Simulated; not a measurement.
Here is an unrelaxed guess for HfS₃.

```
Hf S
1.0
     3.92991    0.00000    0.00000
     0.00000    3.22331    3.66363
     0.00000   -3.22331    3.66363
Hf S
1 3
Cartesian
  1.9650 0.0000 5.5571
  0.0000 1.5982 4.3261
  0.0000 -1.5982 4.3261
  1.9650 0.0000 1.0172
```

Level of theory: DFT PBE, scalar-relativistic, plane waves, PAW. Settings: cutoff 420 eV, Γ-centred mesh 4×4×4 on the computed 4-atom cell, Gaussian smearing of 0.10 eV; no spin polarisation.

Formation energies are uncorrected and refer to the elements' standard structures at the same level.

Q: What does a single point on this coarse mesh give?

A: The pressure is -9.3 GPa (the mean over three directions, positive in compression), the largest force is 2.41 eV/Å, and the energy is −0.01 eV/atom against the elements. The shortest distance is 2.57 Å.

Q: Is it a good guess?

A: A rough one: relaxing gains about 0.65 eV/atom in 18 ionic steps and ends at −0.663 eV/atom on the finer mesh. The symmetry stays Amm2 (No. 38). The volume per atom grows by 16.6 %, from 23.2 to 27.1 Å³. The shortest distance goes from 2.57 Å (S–S) to 2.19 Å (S–S). Conventional cell: a = 3.938 Å, b = 8.151 Å, c = 6.742 Å. Hf has 1 S at 2.26 Å and 4 S at 2.55 Å; around S on a site of symmetry m lie 1 S at 2.19 Å and 2 Hf at 2.55 Å; S on a site of symmetry mm2 is surrounded by 1 Hf at 2.26 Å.

The last run used an 8×6×6 mesh (in the run's order of axes) for its 4-atom cell and Gaussian smearing of 0.02 eV. Weakly bound directions are ill-defined at this level, which has no dispersion term. Spin–orbit coupling, which can matter for Hf, is left out. The reference form of S is held partly by dispersion forces, which this level lacks. The relaxation can't lower the symmetry of the start, and the grade says only how near the guess is to its own end. A structure relaxed within its symmetry needn't be a true minimum. Another cell of HfS3 relaxed alike, in P2_1/m (a Materials Project cell), lies 0.53 eV/atom lower, so this cell isn't the stable form at this level.

Wall-clock times, where recorded: PBE single point (4 atoms), 2 s; PBE cell relaxation (3 runs, 4 to 8 atoms), 26 s to 2.3 min each. They ran on one thread of AMD EPYC 9R45 (Zen 5). Launch command: `dft run input.yaml --threads 1 --pin off --max-ram 2560MiB --backend cpu --events-out ev --progress --plain --runs-dir out`. This isn't a like-for-like benchmark. The hosts were shared, and the program was a development build.
